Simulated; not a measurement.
Cell and atoms are relaxed with the symmetry kept. Start:

```yaml
crystal:
  lattice:
    - [6.11506, 0.00000, 0.00000]
    - [0.00000, 3.58984, 0.00000]
    - [0.00000, 0.00000, 6.93826]
  atoms:
    - { symbol: Ta, position: [0.52196, 0.25000, 0.67630] }
    - { symbol: Ta, position: [0.02196, 0.25000, 0.82370] }
    - { symbol: Ta, position: [0.97804, 0.75000, 0.17630] }
    - { symbol: Ta, position: [0.47804, 0.75000, 0.32370] }
    - { symbol: Fe, position: [0.35824, 0.75000, 0.93682] }
    - { symbol: Fe, position: [0.14176, 0.25000, 0.43682] }
    - { symbol: Fe, position: [0.85824, 0.75000, 0.56318] }
    - { symbol: Fe, position: [0.64176, 0.25000, 0.06318] }
    - { symbol: P, position: [0.77714, 0.25000, 0.38071] }
    - { symbol: P, position: [0.27714, 0.25000, 0.11929] }
    - { symbol: P, position: [0.22286, 0.75000, 0.61929] }
    - { symbol: P, position: [0.72286, 0.75000, 0.88071] }
```

Theory: DFT PBEsol, scalar-relativistic, plane waves, PAW.

Cutoff 420 eV; k points 6×10×6 on the computed 12-atom cell (Γ-centred); Gaussian smearing, width 0.10 eV; no spin polarisation.

Problem. What does it relax to?

Solution. The volume goes down by 0.36 Å³/atom to 12.33 Å³/atom, and the energy falls by 9.2 meV/atom. Final structure:
Space group Pnma (No. 62). a = 6.058 Å, b = 3.557 Å, c = 6.866 Å, α = 90.00°, β = 90.00°, γ = 90.00°
```tsv
atom	site	symmetry	x	y	z
Ta	4c	.m.	0.5216	0.2500	0.6766
Fe	4c	.m.	0.3582	0.7500	0.9369
P	4c	.m.	0.7775	0.2500	0.3811
```

Spin–orbit coupling is left out, which can shift energies with elements as heavy as these.

Cost: 1 run of about 9.2 core-minutes, on Arm Neoverse V2 (shared hosts).